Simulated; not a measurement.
Mg₂PbO₄ (Pbam) from a database of computed structures was put through the program (plane waves). The input holds the cell as the database lists it.

The cell given to it:
```
CELL_PARAMETERS angstrom
5.36329 0.00000 0.00000
0.00000 9.77307 0.00000
0.00000 0.00000 3.18650
ATOMIC_POSITIONS crystal
Mg 0.05418 0.31722 0.00000
Mg 0.44582 0.81722 0.00000
Mg 0.55418 0.18278 0.00000
Mg 0.94582 0.68278 0.00000
Pb 0.00000 0.00000 0.50000
Pb 0.50000 0.50000 0.50000
O 0.17388 0.79669 0.50000
O 0.26515 0.04746 0.00000
O 0.23485 0.54746 0.00000
O 0.32612 0.29669 0.50000
O 0.67388 0.70331 0.50000
O 0.76515 0.45254 0.00000
O 0.73485 0.95254 0.00000
O 0.82612 0.20331 0.50000
```

Main lines of the log:
```
Pseudopotential: Mg, paw, valence charge 10, recommended cutoff 420 eV (normal)
Pseudopotential: Pb, paw, valence charge 14, recommended cutoff 420 eV (normal)
Pseudopotential: O, paw, valence charge 6, recommended cutoff 420 eV (normal)
Functional definition: PBE
Crystal: 14 atoms, lattice volume = 167.023 Å³
Basis set: ecut = 420 eV, 3283 PW (Γ)
Bands: 72, of which v1, the nominal top of the filled ones, is band 58 counted from 1 (57 counted from 0)
Symmetry: 8 space group operations
Space group: Pbam (ITA 55)
k-points: 30 of 64
preconditioner: auto → Resta (q_TF=auto, 2.567 Å⁻¹)  ε∞=3.8  [insulator: Δε(μ)=1.328 eV  σ=0.020 eV  ℏωp=26.3 eV]
relax step 1: F+E_penalty+E_count = -36052.71360387 eV  max|allowed force component| = 4.536e-2 eV/Å  Δτ_max = 0.0000 Å  P = -0.116 GPa  Ω = 167.023 Å³
relax step 2: F+E_penalty+E_count = -36052.71467436 eV  max|allowed force component| = 3.967e-2 eV/Å  Δτ_max = 0.0080 Å  P = +0.036 GPa  Ω = 167.003 Å³
relax step 3: F+E_penalty+E_count = -36052.71504262 eV  max|allowed force component| = 2.512e-2 eV/Å  Δτ_max = 0.0024 Å  P = -0.001 GPa  Ω = 167.067 Å³
relax step 4: F+E_penalty+E_count = -36052.71607939 eV  max|allowed force component| = 3.753e-2 eV/Å  Δτ_max = 0.0257 Å  P = -0.157 GPa  Ω = 167.532 Å³
relax step 5: F+E_penalty+E_count = -36052.71846442 eV  max|allowed force component| = 2.170e-1 eV/Å  Δτ_max = 0.1091 Å  P = -0.145 GPa  Ω = 168.995 Å³
relax step 6: F+E_penalty+E_count = -36052.74848525 eV  max|allowed force component| = 2.642e-1 eV/Å  Δτ_max = 0.0811 Å  P = -0.531 GPa  Ω = 170.758 Å³
relax step 7: F+E_penalty+E_count = -36052.69801647 eV  max|allowed force component| = 1.063e0 eV/Å  Δτ_max = 0.1985 Å  P = -0.551 GPa  Ω = 173.936 Å³  (rejected)
[…]
relax step 14: F+E_penalty+E_count = -36053.35550559 eV  max|allowed force component| = 3.877e-3 eV/Å  Δτ_max = 0.0034 Å  P = -0.039 GPa  Ω = 173.917 Å³
relax step 15: F+E_penalty+E_count = -36053.35578880 eV  max|allowed force component| = 1.124e-3 eV/Å  Δτ_max = 0.0013 Å  P = +0.001 GPa  Ω = 173.850 Å³
relax step 16: F+E_penalty+E_count = -36053.39593536 eV  max|allowed force component| = 1.673e-3 eV/Å  Δτ_max = 0.0000 Å  P = +0.359 GPa  Ω = 173.850 Å³  (SCF on a basis re-selected at this cell)
relax step 17: F+E_penalty+E_count = -36053.39540554 eV  max|allowed force component| = 1.222e-2 eV/Å  Δτ_max = 0.0041 Å  P = +0.000 GPa  Ω = 174.362 Å³
relax step 18: F+E_penalty+E_count = -36053.39556267 eV  max|allowed force component| = 4.555e-3 eV/Å  Δτ_max = 0.0056 Å  P = -0.014 GPa  Ω = 174.346 Å³
relax step 19: F+E_penalty+E_count = -36053.39739335 eV  max|allowed force component| = 4.642e-3 eV/Å  Δτ_max = 0.0000 Å  P = -0.009 GPa  Ω = 174.346 Å³  (SCF on a basis re-selected at this cell)
SCF converged after 6 iterations
Free energy (F): -36053.397393 eV
Fermi energy:    7.734679 eV
--- Forces (eV/Å), atoms counted from 1 ---
  atom   1  Mg      0.00077    -0.00350      0.00000
  atom   2  Mg    -0.00077    -0.00350      0.00000
  atom   3  Mg      0.00077      0.00350      0.00000
  atom   4  Mg    -0.00077      0.00350      0.00000
  atom   5  Pb      0.00000      0.00000      0.00000
  atom   6  Pb      0.00000      0.00000      0.00000
  atom   7  O       0.00425      0.00464      0.00000
  atom   8  O       0.00437      0.00114      0.00000
  atom   9  O     -0.00437      0.00114      0.00000
  atom  10  O     -0.00425      0.00464      0.00000
  atom  11  O       0.00425    -0.00464      0.00000
  atom  12  O       0.00437    -0.00114      0.00000
  atom  13  O     -0.00437    -0.00114      0.00000
  atom  14  O     -0.00425    -0.00464      0.00000
--- Stress (GPa, compression-positive) ---
       -0.009218       0.000000       0.000000
        0.000000       0.008460       0.000000
        0.000000       0.000000      -0.025412
  P = ⅓ Tr σ = -0.0087 GPa (-0.087 kbar)
--- Relaxed structure (17 steps of the walk, 16 accepted, 2 SCFs on fresh bases) ---
  F+E_penalty+E_count = -36053.39739335 eV   max|allowed force component| = 4.642e-3 eV/Å
  cell:  # Å, volume = 174.3457 Å³
    - [5.286283, 0.000000, 0.000000]
    - [0.000000, 10.267820, 0.000000]
    - [0.000000, 0.000000, 3.212053]
  atoms:
    - { symbol: Mg, position: [0.021369, 0.285938, 0.000000] }
    - { symbol: Mg, position: [0.478631, 0.785938, 0.000000] }
    - { symbol: Mg, position: [0.521369, 0.214062, 0.000000] }
    - { symbol: Mg, position: [0.978631, 0.714062, 0.000000] }
    - { symbol: Pb, position: [0.000000, 0.000000, 0.500000] }
    - { symbol: Pb, position: [0.500000, 0.500000, 0.500000] }
    - { symbol: O, position: [0.232023, 0.822927, 0.500000] }
    - { symbol: O, position: [0.210614, 0.099498, 0.000000] }
    - { symbol: O, position: [0.289386, 0.599498, 0.000000] }
    - { symbol: O, position: [0.267977, 0.322927, 0.500000] }
    - { symbol: O, position: [0.732023, 0.677073, 0.500000] }
    - { symbol: O, position: [0.710614, 0.400502, 0.000000] }
    - { symbol: O, position: [0.789386, 0.900502, 0.000000] }
    - { symbol: O, position: [0.767977, 0.177073, 0.500000] }
```

Task: Reconstruct the input.

Result:
```yaml
crystal:
  # lattice and atoms as above
kpoints:
  mp_grid: { grid: [4, 2, 8] }
hamiltonian:
  xc: pbe
scf:
  occupations: { method: fermi_dirac, width: 0.02 }
relax:
  f_tol: 0.005
  cell: {}
```
The relax steps with a changing cell volume need the relax block with cell. Keys that only write grids to files are left aside. This is the file that was run, less any keys that only write grids; thresholds and some counts can't be read off the log exactly.

Wall time 19 s on 1 × NVIDIA H100 80GB HBM3 with 2 threads of AMD EPYC 7R13 Processor (Zen 3), with other jobs on the host; peak host memory 1.3 GiB.

The values are computed, spin-unpolarised, and not measurements.
